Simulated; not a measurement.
Relax this structure to zero stress and force, keeping its symmetry:

```cif
data_structure
_symmetry_space_group_name_H-M 'P 1'
_symmetry_Int_Tables_number 1
_cell_length_a 4.7411
_cell_length_b 4.7411
_cell_length_c 7.5777
_cell_angle_alpha 117.096
_cell_angle_beta 117.096
_cell_angle_gamma 40.781
_cell_volume 97.24
loop_
_atom_site_label
_atom_site_type_symbol
_atom_site_fract_x
_atom_site_fract_y
_atom_site_fract_z
_atom_site_occupancy
Nb1 Nb 0.84015 0.84015 0.79883 1
Nb2 Nb 0.15985 0.15985 0.20117 1
P1 P 0.59729 0.59729 0.90152 1
P2 P 0.40271 0.40271 0.09848 1
P3 P 0.13268 0.13268 0.52639 1
P4 P 0.86732 0.86732 0.47361 1
```

Computed with an electronic-structure code, DFT r2SCAN, scalar-relativistic, plane waves, PAW.

Settings: cutoff 500 eV, Γ-centred mesh 12×12×6 on the computed 6-atom cell, Gaussian smearing of 0.10 eV; no spin polarisation.

What does it relax to?

The volume decreases by 0.11 Å³/atom to 16.09 Å³/atom, and the energy falls by 0.6 meV/atom. Final structure:
Space group C2/m (No. 12). a = 8.872 Å, b = 3.294 Å, c = 7.558 Å, α = 90.00°, β = 119.06°, γ = 90.00°
| atom | site | symmetry | x | y | z |
| --- | --- | --- | --- | --- | --- |
| Nb | 4i | m | 0.3402 | 0.5000 | 0.7993 |
| P | 4i | m | 0.0968 | 0.5000 | 0.9012 |
| P | 4i | m | 0.1332 | 0.0000 | 0.5264 |

Timing: a run of the r2SCAN cell relaxation behind this (6 atoms in its input) took 3.5 min of wall time on one thread of Intel Xeon 6975P-C (Granite Rapids), with a peak memory of 1.2 GiB. Launch command: `dft run input.yaml --threads 1 --pin off --max-ram 2560MiB --backend cpu --events-out ev --progress --plain --runs-dir out`. The host was shared, so the time is rough. The program was a development build.
